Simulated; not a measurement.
Input and command of a plane-wave DFT calculation:

```yaml
crystal:
  lattice:
    - [4.683749572, -1.7099525662, 0.0]
    - [4.683749572, 1.7099525662, 0.0]
    - [-3.8745662758, 0.0, 6.7702717248]
  atoms:
    - { symbol: Ta, position: [0.84251006, 0.84251006, 0.80383671] }
    - { symbol: Ta, position: [0.15748994, 0.15748994, 0.19616329] }
    - { symbol: As, position: [0.13975319, 0.13975319, 0.52783753] }
    - { symbol: As, position: [0.86024681, 0.86024681, 0.47216247] }
    - { symbol: As, position: [0.5943456, 0.5943456, 0.89408287] }
    - { symbol: As, position: [0.4056544, 0.4056544, 0.10591713] }
basis: {}
kpoints:
  mp_grid: { grid: [12, 12, 6] }
hamiltonian:
  xc: pbe
  pseudopotentials: { kind: paw, source: dft }
scf:
  occupations: { method: gaussian, width: 0.1 }
output:
  forces: true
  stress: true
  eigenvalues: true
```

```bash
dft run input.yaml --threads 1 --pin off --max-ram 2560MiB --backend cpu --events-out ev --progress --plain --runs-dir out
```

Processor: Intel(R) Xeon(R) Processor @ 2.50GHz (Skylake/Cascade Lake), 1 thread, on a host shared with other jobs.

Problem. How long does it run, and how much memory does it take?

Solution. About 5.5 min on 1 thread of Intel(R) Xeon(R) Processor @ 2.50GHz (Skylake/Cascade Lake), with other jobs on the host, peak memory 1.7 GiB. It solves 69 bands at 242 k points (the mesh reduced by the symmetry that the task leaves, which can be less than the crystal's) with about 3195 plane waves, in 12 SCF iterations.
